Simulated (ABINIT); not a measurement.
Crystal: TiMo.

```
Mo Ti
1.0
     1.59357   -2.36042    0.00000
     1.59357    2.36042    0.00000
     0.00000    0.00000    4.25072
Mo Ti
1 1
Direct
  0.00000 0.00000 0.00000
  0.50000 0.50000 0.50000
```

The cell comes from a database or a generator and needn't be the stable form of this composition.

```yaml
Program: ABINIT 10.8.3 (patched build)
Task: relaxation of cell and atoms
Functional: PBEsol
Potentials_or_basis: PseudoDojo NC SR PBEsol v0.4.1 standard
Cutoff: 1143 eV
k_mesh: 8 × 8 × 4
Occupations: fermi-dirac, width 0.05 eV
Spin: no spin polarisation
```

At the start: pressure -6.7 GPa; volume 15.99 Å³/atom.

Q: How do energy, volume and symmetry change on relaxing?

A: Over 10 steps the energy falls by 16.4 meV/atom and the volume is 15.39 Å³/atom (-3.8 %); space group Cmmm (No. 65, to 0.05 Å).

Step by step:
| step | energy change (eV) | largest force (eV/Å) | pressure (GPa) | volume (Å³) |
| --- | --- | --- | --- | --- |
| 1 | 0.0000 | 0.0000 | -6.67 | 31.98 |
| 2 | -0.0213 | 0.0000 | -3.21 | 31.33 |
| 3 | -0.0289 | 0.0000 | 0.42 | 30.71 |
| 4 | -0.0297 | 0.0000 | 0.43 | 30.71 |
| 5 | -0.0327 | 0.0000 | 0.09 | 30.76 |
| 6 | -0.0328 | 0.0000 | 0.01 | 30.77 |
| 7 | -0.0328 | 0.0000 | 0.00 | 30.78 |
| 8 | -0.0328 | 0.0000 | -0.02 | 30.78 |
| 9 | -0.0328 | 0.0000 | -0.01 | 30.78 |
| 10 | -0.0328 | 0.0000 | 0.00 | 30.78 |

Final structure:
```cif
data_structure
_symmetry_space_group_name_H-M 'P 1'
_symmetry_Int_Tables_number 1
_cell_length_a 2.7848
_cell_length_b 2.7848
_cell_length_c 4.2914
_cell_angle_alpha 90.000
_cell_angle_beta 90.000
_cell_angle_gamma 112.367
_cell_volume 30.78
loop_
_atom_site_label
_atom_site_type_symbol
_atom_site_fract_x
_atom_site_fract_y
_atom_site_fract_z
_atom_site_occupancy
Mo1 Mo 0.00000 0.00000 0.00000 1
Ti1 Ti 0.50000 0.50000 0.50000 1
```

Caveat: the k mesh is coarse (spacing up to 0.37 Å⁻¹), so the values aren't converged.

The PBEsol cell relaxation behind this (2 atoms in its input) needed 7.6 min of wall time on 4 MPI ranks of Arm Neoverse V1. Launch command: `mpirun --bind-to none -np 4 abinit run.abi > log 2>&1`. The host was shared, so the time is rough.
